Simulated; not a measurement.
Density of states of BaGaSnH (P3m1, a = 4.597 Å, b = 4.597 Å, c = 5.392 Å, α = 90.00°, β = 90.00°, γ = 120.00°), in states per eV and primitive cell, averaged over bins of 0.4 eV. The calculation used DFT PBE, scalar-relativistic, plane waves, PAW.

Cutoff 420 eV; k points 12×12×8 on the computed 4-atom cell (Γ-centred); Gaussian smearing, width 0.01 eV; no spin polarisation.

The cell is relaxed at this level. The states (both spins) are summed by tetrahedra on a 18×18×12 mesh at the self-consistent density. Energies are bin centres; the table starts no lower than −8 eV and ends at 6 eV, or lower where the solved bands end.

The gap is 0.10 eV at this level, with the zero inside it.

```
E − E_F (eV) total Sn 5p Ga 4p H 1s Ga 4s Sn 5s
       -7.85   1.26   0.10   0.13  0.08   0.40   0.44
       -7.45   1.33   0.12   0.16  0.09   0.42   0.46
       -7.05   0.33   0.03   0.04  0.03   0.10   0.10
       -6.65   0.36   0.03   0.07  0.04   0.08   0.12
       -6.25   1.35   0.13   0.26  0.19   0.28   0.42
       -5.85   1.12   0.09   0.22  0.21   0.21   0.33
       -5.45   1.48   0.07   0.32  0.43   0.16   0.35
       -5.05   0.60   0.02   0.13  0.22   0.04   0.14
       -4.65   0.09   0.00   0.02  0.04   0.00   0.02
       -4.25   0.00   0.00   0.00  0.00   0.00   0.00
       -3.85   0.11   0.02   0.03  0.03   0.01   0.00
       -3.45   1.98   0.46   0.63  0.58   0.13   0.02
       -3.05   1.62   0.46   0.51  0.39   0.12   0.04
       -2.65   0.97   0.34   0.33  0.10   0.09   0.03
       -2.25   1.24   0.52   0.47  0.04   0.08   0.03
       -1.85   1.50   0.68   0.58  0.03   0.07   0.03
       -1.45   1.49   0.72   0.53  0.04   0.05   0.03
       -1.05   4.23   2.69   0.60  0.21   0.06   0.11
       -0.65   1.70   0.97   0.34  0.15   0.02   0.02
       -0.25   0.17   0.09   0.05  0.01   0.00   0.00
        0.15   0.00   0.00   0.00  0.00   0.00   0.00
        0.55   0.22   0.03   0.06  0.00   0.03   0.03
        0.95   1.26   0.17   0.35  0.06   0.14   0.10
        1.35   2.52   0.47   0.52  0.10   0.32   0.17
        1.75   2.22   0.38   0.40  0.10   0.24   0.11
        2.15   2.47   0.32   0.47  0.09   0.15   0.11
        2.55   3.05   0.36   0.50  0.09   0.11   0.11
        2.95   3.37   0.44   0.49  0.08   0.12   0.09
        3.35   3.68   0.42   0.48  0.03   0.08   0.10
        3.75   3.35   0.42   0.46  0.03   0.07   0.08
        4.15   2.63   0.34   0.36  0.02   0.07   0.06
        4.55   2.86   0.26   0.33  0.03   0.05   0.06
```

The columns after the total are the main Löwdin projections on the occupied valence shells of the potentials; 3 others are left out. The rest of the total lies in those, in shells that are empty in the free atom, which aren't projected, and between the atoms.

Spin-orbit coupling is left out, which matters for the bands of heavy elements.

Cost: 1 run of about 3.6 core-minutes, on Arm Neoverse V1 (shared hosts).